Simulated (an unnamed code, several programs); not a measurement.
A 4-atom cell of KI (P6_3/mmc) from a materials database, relaxed with r2SCAN in the unnamed code (plane waves, PAW): space group P6_3/mmc (No. 194), hexagonal; a = 4.899 Å, c = 8.591 Å in the conventional setting, 44.65 Å³ an atom. K is surrounded by 6 I at 3.55 Å; I is surrounded by 6 K at 3.55 Å. The cell was then scaled with its shape and fractional coordinates held, which makes it stiffer than a relaxed compression. Spin-unpolarised throughout; all numbers are computed.

```
V (Å³/atom)  E (meV/atom)
     41.969          7.34
     44.647          0.00
     45.987          1.34
     47.326          5.29
```

(1) Pass a cubic E = c₀ + c₁u + c₂u² + c₃u³, with u = V − 44.982 Å³, through these points.

(2) Where is the minimum, and what bulk modulus follows?

(3) Predict the energy and the pressure at the withheld volume, 43.308 Å³.

Answers

(1) c₀ = 0.06, c₁ = +0.466, c₂ = 0.842, c₃ = -0.0379 (meV and Å³).

(2) dE/du = 0 at u = -0.271, so V₀ = 44.71 Å³. B = V₀ d²E/dV² = 44.71 × (2c₂ + 6c₃u) = 44.71 × 1.746 = 78 meV/Å³, and 1 meV/Å³ is 0.16022 GPa: 13 GPa. A third-order Birch-Murnaghan fit to all five points gives 44.71 Å³ and 12 GPa.

(3) With u = -1.674: E ≈ 1.82 meV and P = −dE/dV ≈ +0.43 GPa. The run gives 1.80 meV and, from its stress, +0.43 GPa.

Time and hardware: 5 of the runs behind this (r2SCAN single point; inputs of 4 atoms) took 5.5 to 6.3 s of wall time each (median 5.7 s), on 2 threads of Intel Xeon 6975P-C (Granite Rapids). Launch command: `dft run input.yaml --threads 2 --pin off --max-ram 2764MiB --backend cpu --events-out ev --progress --plain --runs-dir out`. The hosts were shared, so the times are rough. The unnamed code was a development build.
